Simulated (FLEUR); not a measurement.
# HfS2 (P-3m1) in FLEUR: notebook

One crystal, HfS2, is run at these levels: LDA; tasks: band structure, equation of state.

Everything below comes from runs of FLEUR MaX-R8.1 (patched build s14). Logs are shortened: lines on timing, memory, paths and dates and some standing lists are left out, and cuts for length are marked.

**The experiment to reproduce.**

“Stress-Tuned Optical Transitions in Layered 1T-MX2 (M=Hf, Zr, Sn; X=S, Se) Crystals”, 2022, pmc:9565717 quotes, for a bulk crystal of HfS2: band gap 1.96 eV (indirect).

The results are compared with them further down.

### 1 The structure

It takes space group P-3m1 (No. 164, trigonal). The conventional cell has a = 3.640 Å, b = 3.640 Å, c = 6.056 Å, α = 90.00°, β = 90.00°, γ = 120.00°. Around Hf (site symmetry -3m) lie 6 S at 2.54 Å. Around S (site symmetry 3m) lie 3 Hf at 2.54 Å.

The cell is a database's computed one.

### 2 Band structure, LDA

inp.xml reads:

```xml
<?xml version="1.0" encoding="UTF-8" standalone="no"?>
<fleurInput fleurInputVersion="0.39">
   <comment>
      HfS2                                                                                                
   </comment>
   <calculationSetup>
      <cutoffs Kmax="4.32" Gmax="13.4" GmaxXC="13.4" numbands="0"/>
      <scfLoop itmax="60" minDistance="0.00001" maxIterBroyd="15" imix="Anderson" alpha="0.05" precondParam="0.0" spinf="2.0"/>
      <coreElectrons ctail="T" frcor="F" kcrel="0" coretail_lmax="0"/>
      <xcFunctional name="vwn" relativisticCorrections="F"/>
      <magnetism jspins="1"/>
      <soc l_soc="F" theta="0.0" phi="0.0" spav="F"/>
      <expertModes spex="0" secvar="F"/>
      <geometryOptimization l_f="F" forcealpha="1.0" forcemix="BFGS" epsdisp="0.00001" epsforce="0.00001"/>
      <ldaU l_linMix="F" mixParam="0.05" spinf="1.0"/>
   </calculationSetup>
   <cell>
      <bzIntegration valenceElectrons="38.0" mode="hist" fermiSmearingEnergy="0.00183747">
         <kPointListSelection listName="default-1"/>
         <!-- k-points included here -->
         <xi:include xmlns:xi="http://www.w3.org/2001/XInclude" href="kpts.xml"> </xi:include>
      </bzIntegration>
      <!-- symmetry operations included here -->
      <xi:include xmlns:xi="http://www.w3.org/2001/XInclude" href="sym.xml"> </xi:include>
      <bulkLattice scale="1.0">
         <bravaisMatrix>
[... 29 lines left out ...]
            <stateOccupation state="(3p3/2)" spinUp="1.333333" spinDown="1.333333"/>
         </electronConfig>
         <energyParameters s="3" p="3" d="3" f="4"/>
         <lo type="SCLO" l="0" n="3" eDeriv="2"/>
         <lo type="SCLO" l="1" n="3" eDeriv="2"/>
         <lo type="SCLO" l="2" n="3" eDeriv="2"/>
         <lo type="SCLO" l="3" n="4" eDeriv="2"/>
      </species>
   </atomSpecies>
   <atomGroups>
      <atomGroup species="Hafnium (Hf)">
         <relPos label="                   1">.0000000000 .0000000000 .0000000000</relPos>
         <force calculate="T" relaxXYZ="TTT"/>
      </atomGroup>
      <atomGroup species="Sulfur (S)">
         <relPos label="                   2">1.000/3.000 -1.000/3.000 .2360479500</relPos>
         <relPos label="                   3">-1.000/3.000 1.000/3.000 -.2360479500</relPos>
         <force calculate="T" relaxXYZ="TTT"/>
      </atomGroup>
   </atomGroups>
   <output dos="F" band="F" slice="F">
      <checks vchk="F" cdinf="F"/>
      <bandDOS minEnergy="-.5*Htr" maxEnergy="0.5*Htr" sigma="0.015" storeEVData="T"/>
      <vacuumDOS vacdos="F" integ="F" star="F" nstars="0" locx1="0.0" locy1="0.0" locx2="0.0" locy2="0.0" nstm="0" tworkf="0.0"/>
      <unfoldingBand unfoldBand="F" supercellX="1" supercellY="1" supercellZ="1"/>
      <plotting iplot="0" polar="F">
         <plot TwoD="T" vec1="  1.0  0.0  0.0" vec2="  0.0  1.0  0.0" vec3="  0.0  0.0  1.0" zero="  0.0  0.0  0.0" file="plot"/>
      </plotting>
      <chargeDensitySlicing numkpt="0" minEigenval="0.0" maxEigenval="0.0" nnne="0" pallst="F"/>
      <specialOutput eonly="F"/>
      <magneticCircularDichroism mcd="F" energyLo="-10.0" energyUp="0.0"/>
   </output>
  <!-- We include the file relax.xml here to enable relaxations (see documentation) -->
  <xi:include xmlns:xi="http://www.w3.org/2001/XInclude" href="relax.xml"> <xi:fallback/> </xi:include>
</fleurInput>
```

crystal.txt reads:

```
HfS2
&input cartesian=F /
3.6396641800  0.0000000000  0.0000000000
-1.8198320900  3.1520416411  0.0000000000
0.0000000000  0.0000000000  6.0555624700
1.8897261246
1.0 1.0 1.0

3
72 0.0000000000  0.0000000000  0.0000000000
16 0.3333333333  0.6666666667  0.2360479500
16 0.6666666667  0.3333333333  0.7639520500

&kpt div1=8 div2=8 div3=5 gamma=T /
```

inp.xml (bands) reads:

```
<?xml version="1.0" encoding="UTF-8" standalone="no"?>
<fleurInput fleurInputVersion="0.39">
   <comment>
      HfS2                                                                                                
   </comment>
   <calculationSetup>
      <cutoffs Kmax="4.32" Gmax="13.4" GmaxXC="13.4" numbands="0"/>
      <scfLoop itmax="60" minDistance="0.00001" maxIterBroyd="15" imix="Anderson" alpha="0.05" precondParam="0.0" spinf="2.0"/>
      <coreElectrons ctail="T" frcor="F" kcrel="0" coretail_lmax="0"/>
      <xcFunctional name="vwn" relativisticCorrections="F"/>
      <magnetism jspins="1"/>
      <soc l_soc="F" theta="0.0" phi="0.0" spav="F"/>
      <expertModes spex="0" secvar="F"/>
      <geometryOptimization l_f="F" forcealpha="1.0" forcemix="BFGS" epsdisp="0.00001" epsforce="0.00001"/>
      <ldaU l_linMix="F" mixParam="0.05" spinf="1.0"/>
   </calculationSetup>
   <cell>
      <bzIntegration valenceElectrons="38.0" mode="hist" fermiSmearingEnergy="0.00183747">
         <kPointListSelection listName="path-1"/>
         <!-- k-points included here -->
         <xi:include xmlns:xi="http://www.w3.org/2001/XInclude" href="kpts.xml"> </xi:include>
      </bzIntegration>
      <!-- symmetry operations included here -->
      <xi:include xmlns:xi="http://www.w3.org/2001/XInclude" href="sym.xml"> </xi:include>
      <bulkLattice scale="1.0">
         <bravaisMatrix>
[... 30 lines left out ...]
         </electronConfig>
         <energyParameters s="3" p="3" d="3" f="4"/>
         <lo type="SCLO" l="0" n="3" eDeriv="2"/>
         <lo type="SCLO" l="1" n="3" eDeriv="2"/>
         <lo type="SCLO" l="2" n="3" eDeriv="2"/>
         <lo type="SCLO" l="3" n="4" eDeriv="2"/>
      </species>
   </atomSpecies>
   <atomGroups>
      <atomGroup species="Hafnium (Hf)">
         <relPos label="                   1">.0000000000 .0000000000 .0000000000</relPos>
         <force calculate="T" relaxXYZ="TTT"/>
      </atomGroup>
      <atomGroup species="Sulfur (S)">
         <relPos label="                   2">1.000/3.000 -1.000/3.000 .2360479500</relPos>
         <relPos label="                   3">-1.000/3.000 1.000/3.000 -.2360479500</relPos>
         <force calculate="T" relaxXYZ="TTT"/>
      </atomGroup>
   </atomGroups>
   <output dos="F" band="T" slice="F">
      <checks vchk="F" cdinf="F"/>
      <bandDOS minEnergy="-.5*Htr" maxEnergy="0.5*Htr" sigma="0.015" storeEVData="T"/>
      <vacuumDOS vacdos="F" integ="F" star="F" nstars="0" locx1="0.0" locy1="0.0" locx2="0.0" locy2="0.0" nstm="0" tworkf="0.0"/>
      <unfoldingBand unfoldBand="F" supercellX="1" supercellY="1" supercellZ="1"/>
      <plotting iplot="0" polar="F">
         <plot TwoD="T" vec1="  1.0  0.0  0.0" vec2="  0.0  1.0  0.0" vec3="  0.0  0.0  1.0" zero="  0.0  0.0  0.0" file="plot"/>
      </plotting>
      <chargeDensitySlicing numkpt="0" minEigenval="0.0" maxEigenval="0.0" nnne="0" pallst="F"/>
      <specialOutput eonly="F"/>
      <magneticCircularDichroism mcd="F" energyLo="-10.0" energyUp="0.0"/>
   </output>
  <!-- We include the file relax.xml here to enable relaxations (see documentation) -->
  <xi:include xmlns:xi="http://www.w3.org/2001/XInclude" href="relax.xml"> <xi:fallback/> </xi:include>
</fleurInput>
```

Potentials or basis: all-electron, FLAPW.

Command:

```
$ inpgen -f crystal.txt -profile fastHighL
$ # inp.xml edited to the form shown
$ fleur
$ fleur   # second run, on inp.xml (bands)
```

Log:

```text
Welcome to FLEUR        (www.flapw.de)
      MaX-Release 8.1          (www.max-centre.eu)

 ========== k-point set info ==========
 Selected k-point list: default-1
 k-point list type: mesh
 8 x 8 x 5
 Number of k points: 40

 ------------Calculation Setup---------------------------
 Number of OMP-threads    :            1
 Number of basis functions:          736
 Approximate size of matrices (H+S) per k-point:         0.008 GB
 --------------------------------------------------------
 Iteration:     1   Distance:      10.46110368 me/bohr^3
 Iteration:     2   Distance:       9.34404688 me/bohr^3
 Iteration:     3   Distance:       4.97457083 me/bohr^3
 Iteration:     4   Distance:       3.06276331 me/bohr^3
 Iteration:     5   Distance:       1.99201144 me/bohr^3
 Iteration:     6   Distance:       0.52347761 me/bohr^3
 Iteration:     7   Distance:       0.48680758 me/bohr^3
 Iteration:     8   Distance:       0.22242404 me/bohr^3
 Iteration:     9   Distance:       0.03675790 me/bohr^3
 Iteration:    10   Distance:       0.02459017 me/bohr^3
 Iteration:    11   Distance:       0.00375391 me/bohr^3
 Iteration:    12   Distance:       0.00316883 me/bohr^3
 Iteration:    13   Distance:       0.00026127 me/bohr^3
 Iteration:    14   Distance:       0.00015927 me/bohr^3
 Iteration:    15   Distance:       0.00003001 me/bohr^3
 Iteration:    16   Distance:       0.00002803 me/bohr^3
 Iteration:    17   Distance:       0.00000866 me/bohr^3

 ********************************************************************
 Run finished successfully
 Stop message:
   all done
 ********************************************************************
```

output (bands):

```text
Welcome to FLEUR        (www.flapw.de)
      MaX-Release 8.1          (www.max-centre.eu)

 ========== k-point set info ==========
 Selected k-point list: path-1
 k-point list type: path
 Number of k points: 60

 ------------Calculation Setup---------------------------
 Number of OMP-threads    :            1
 Number of basis functions:          736
 Approximate size of matrices (H+S) per k-point:         0.008 GB
 --------------------------------------------------------
 Fermi energy correction for insulators:
 No automatic correction of the Fermi energy has been performed.

 Note: Band structure data (together with different weights) is also stored in the banddos.hdf file.
       A convenient way of extracting and plotting the data from that file is by making use of the

 ********************************************************************
 Run finished successfully
 Stop message:
   Charge density postprocessing done.
 ********************************************************************
```

out.xml (last iteration):

```text
<iteration numberForCurrentRun="   17" overallNumber="   17">
         <energyParameters units="Htr">
            <atomicEP atomType="1" spin="1" branch="6s" branchLowest="-2.06" branchHighest="1.78" value="0.0464815654"/>
            <atomicEP atomType="1" spin="1" branch="6p" branchLowest="-0.85" branchHighest="2.65" value="0.1816633168"/>
            <atomicEP atomType="1" spin="1" branch="5d" branchLowest="-7.19" branchHighest="0.72" value="0.1949357463"/>
            <atomicEP atomType="1" spin="1" branch="4f" branchLowest="-9.99" branchHighest="-0.24" value="-0.2199882859"/>
            <loAtomicEP atomType="1" spin="1" branch="5s" branchLowest="-18.38" branchHighest="-2.06" value="-2.0844968634"/>
            <loAtomicEP atomType="1" spin="1" branch="5p" branchLowest="-13.49" branchHighest="-0.85" value="-0.9488715010"/>
            <loAtomicEP atomType="1" spin="1" branch="5d" branchLowest="-7.19" branchHighest="0.72" value="0.1910705531"/>
            <loAtomicEP atomType="1" spin="1" branch="4f" branchLowest="-9.99" branchHighest="-0.24" value="-0.2475171742"/>
            <atomicEP atomType="2" spin="1" branch="3s" branchLowest="-7.28" branchHighest="1.00" value="-0.3393933046"/>
            <atomicEP atomType="2" spin="1" branch="3p" branchLowest="-5.28" branchHighest="1.59" value="-0.0788286415"/>
            <atomicEP atomType="2" spin="1" branch="3d" branchLowest="-9.99" branchHighest="2.16" value="0.1455067904"/>
            <atomicEP atomType="2" spin="1" branch="4f" branchLowest="-9.99" branchHighest="5.20" value="0.3122211921"/>
            <loAtomicEP atomType="2" spin="1" branch="3s" branchLowest="-7.28" branchHighest="1.00" value="-0.3393933046"/>
            <loAtomicEP atomType="2" spin="1" branch="3p" branchLowest="-5.28" branchHighest="1.59" value="-0.0792084951"/>
            <loAtomicEP atomType="2" spin="1" branch="3d" branchLowest="-9.99" branchHighest="2.16" value="0.1455035043"/>
            <loAtomicEP atomType="2" spin="1" branch="4f" branchLowest="-9.99" branchHighest="5.20" value="0.3122199757"/>
         </energyParameters>
         <eigenvalues>
            <eigenvaluesAt spin="1" ikpt="1" k_x="0.00000000" k_y="0.00000000" k_z="0.00000000">
                      -2.0846539474       -0.9331316029       -0.9291100643       -0.9291100643       -0.2850108702
                      -0.2533042074       -0.2481239651       -0.2473137298       -0.2473137298       -0.2470486093
                      -0.2470486093       -0.2465658947       -0.2169921296        0.0223262922        0.0897357026
[... 43 lines left out ...]
            <state n="2" l="1" j="0.5" energy="-390.5685993178" weight="1.0000000000"/>
            <state n="2" l="1" j="1.5" energy="-346.8133748446" weight="2.0000000000"/>
            <state n="3" l="0" j="0.5" energy="-92.8431422174" weight="1.0000000000"/>
            <state n="3" l="1" j="0.5" energy="-84.7285751603" weight="1.0000000000"/>
            <state n="3" l="1" j="1.5" energy="-75.3540481101" weight="2.0000000000"/>
            <state n="4" l="0" j="0.5" energy="-18.3792088755" weight="1.0000000000"/>
            <state n="3" l="2" j="1.5" energy="-61.5782158819" weight="2.0000000000"/>
            <state n="3" l="2" j="2.5" energy="-59.5319578816" weight="3.0000000000"/>
            <state n="4" l="1" j="0.5" energy="-15.0561553571" weight="1.0000000000"/>
            <state n="4" l="1" j="1.5" energy="-12.9023258776" weight="2.0000000000"/>
            <state n="4" l="2" j="1.5" energy="-7.4323261160" weight="2.0000000000"/>
            <state n="4" l="2" j="2.5" energy="-7.0378828207" weight="3.0000000000"/>
         </coreStates>
         <coreStates atomType="     2" atomicNumber=" 16" spin="1" kinEnergy="    385.7524777767" eigValSum="   -221.5202271713" lostElectrons=" 0.000730">
            <state n="1" l="0" j="0.5" energy="-87.6164763384" weight="1.0000000000"/>
            <state n="2" l="0" j="0.5" energy="-7.2826456102" weight="1.0000000000"/>
            <state n="2" l="1" j="0.5" energy="-5.3178347944" weight="1.0000000000"/>
            <state n="2" l="1" j="1.5" energy="-5.2715784213" weight="2.0000000000"/>
         </coreStates>
         <allElectronCharges>
            <spinDependentCharge spin="1" total="104.0000000" interstitial="7.2931866" mtSpheres="96.7068134"/>
            <totalCharge value="103.9999999927"/>
         </allElectronCharges>
         <totalEnergy                                    value="   -15885.0421218291" units="Htr">
            <sumOfEigenvalues                            value="    -9679.9303253442">
               <coreElectrons value="-9666.9801389351"/>
               <valenceElectrons value="-12.9501864091"/>
            </sumOfEigenvalues>
            <densityCoulombPotentialIntegral value="-26890.7998816637"/>
            <densityEffectivePotentialIntegral value="-27354.6884305670"/>
            <chargeDenXCDenIntegral value="-349.7119577864"/>
            <FockExchangeEnergyValence value="0.0000000000"/>
            <FockExchangeEnergyCore value="0.0000000000"/>
            <atomTypeDependentContributions atomType="1">
               <electronNucleiInteractionDifferentMTs value="18773.3013581386"/>
               <MadelungTerm value="-33.9144343018"/>
            </atomTypeDependentContributions>
            <atomTypeDependentContributions atomType="2">
               <electronNucleiInteractionDifferentMTs value="934.5480636832"/>
               <MadelungTerm value="-22.9244723101"/>
            </atomTypeDependentContributions>
            <tkbTimesEntropy value="0.0000000000"/>
            <freeEnergy value="-15885.0421218291"/>
            <extrapolationTo0K value="-15885.0421218291"/>
         </totalEnergy>
         <densityConvergence units="me/bohr^3">
            <chargeDensity spin="1" distance="0.0000086597"/>
         </densityConvergence>
      </iteration>
```

It took 2 min on 1 thread of Intel Xeon Platinum 8259CL at 2.50GHz (Skylake/Cascade Lake), shared host; peak memory 0.07 GiB.

What came out:

| Quantity | Value |
| --- | --- |
| Free energy | -432254.0167 eV |
| Band gap on the k mesh | 1.04 eV, indirect (least direct gap 1.76 eV) |
| Band gap along the path | 1.02 eV, indirect (least direct gap 1.82 eV) |
| Valence electrons inside the program's atomic spheres | Hf 23.89; S 3.41 (radii Hf 2.59, S 1.85 bohr) |

Levels at the corners of the path, in eV from the valence-band top:
```csv
point,band 15,band 16,band 17,band 18,band 19,band 20,band 21,band 22,band 23,band 24
Γ,-2.80,-2.80,-0.06,-0.03,-0.03,1.85,1.85,2.52,5.18,5.49
M,-2.87,-2.48,-2.45,-1.79,-1.24,1.17,3.87,3.87,6.15,6.38
K,-3.51,-3.51,-2.06,-2.06,-1.64,2.43,3.59,3.59,5.57,5.57
Γ,-2.80,-2.80,-0.06,-0.03,-0.03,1.85,1.85,2.52,5.18,5.49
A,-2.77,-2.77,-1.68,-0.12,-0.12,1.82,1.82,2.78,5.81,5.81
L,-3.36,-2.59,-2.33,-1.06,-0.90,1.02,3.86,3.91,5.63,5.93
H,-3.66,-3.66,-2.07,-1.78,-1.78,2.60,3.28,3.28,6.11,6.11
A,-2.77,-2.77,-1.68,-0.12,-0.12,1.82,1.82,2.78,5.81,5.81
L,-3.36,-2.59,-2.33,-1.06,-0.90,1.02,3.86,3.91,5.63,5.93
M,-2.87,-2.48,-2.45,-1.79,-1.24,1.17,3.87,3.87,6.15,6.38
K,-3.51,-3.51,-2.06,-2.06,-1.64,2.43,3.59,3.59,5.57,5.57
H,-3.66,-3.66,-2.07,-1.78,-1.78,2.60,3.28,3.28,6.11,6.11
```

Core levels (eV from the Fermi level):
```
atom                                                                                                                                                                                                          levels
1 Hf  1s1/2 -65140.6, 2s1/2 -11130.4, 2p1/2 -10633.2, 2p3/2 -9442.5, 3s1/2 -2531.6, 3p1/2 -2310.8, 3p3/2 -2055.7, 4s1/2 -505.4, 3d3/2 -1680.9, 3d5/2 -1625.2, 4p1/2 -414.9, 4p3/2 -356.3, 4d3/2 -207.5, 4d5/2 -196.7
 2 S                                                                                                                                                         1s1/2 -2389.4, 2s1/2 -203.4, 2p1/2 -149.9, 2p3/2 -148.7
 3 S                                                                                                                                                         1s1/2 -2389.4, 2s1/2 -203.4, 2p1/2 -149.9, 2p3/2 -148.7
```

Caveat: spin-orbit coupling is left out, which moves the levels of the heavy elements.

(Continued in part 2 of 2.)
